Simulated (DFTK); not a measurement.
SiOs:

```
Os Si
1.0
     2.93779    0.00000    0.00000
     0.00000    2.93779    0.00000
     0.00000    0.00000    2.93779
Os Si
1 1
Direct
  0.00000 0.00000 0.00000
  0.50000 0.50000 0.50000
```

The cell comes from a database or a generator and needn't be the stable form of this composition.

| Item | Value |
| --- | --- |
| Program | DFTK 0.8.2 |
| Task | single point |
| Functional | PBE |
| Potentials or basis | dojo.nc.sr.pbe.v0_4_1.standard.upf (PBE) |
| Cutoff | 1007 eV |
| k mesh | 9 × 9 × 9 |
| Occupations | fermi-dirac, width 0.05 eV |
| Spin | no spin polarisation |

On this cell: pressure 6.3 GPa; largest force zero by symmetry; band gap on the k mesh none (metal or under the smearing width).

The same run follows on a disturbed copy (atoms moved at random, drawn with an rms of 0.05 Å):

```
Os Si
1.0
     2.93779    0.00000    0.00000
     0.00000    2.93779    0.00000
     0.00000    0.00000    2.93779
Os Si
1 1
Direct
  0.00350 0.98813 0.02408
  0.50439 0.48734 0.49858
```

Problem. What does the disturbed cell give?

Solution. The energy (extrapolated to zero smearing) moves by +8.1 meV/atom; pressure 6.9 GPa; largest force 0.435 eV/Å; band gap on the k mesh none (metal or under the smearing width).

Forces in eV/Å, atoms in the order of the input:
```
Os   0.016 -0.014 -0.434
Si  -0.016  0.014  0.434
```

Stress tensor (GPa, compression positive):
```
 7.01  0.00 -0.06
 0.00  7.01  0.05
-0.06  0.05  6.66
```

Of two timed runs behind this (PBE single point; inputs of 2 atoms), the shorter needed 62 s of wall time and the longer 16 min, on one thread of Intel Xeon Platinum 8488C (Sapphire Rapids). Launch command: `julia --threads=1 run.jl`. The hosts were shared, so the times are rough.
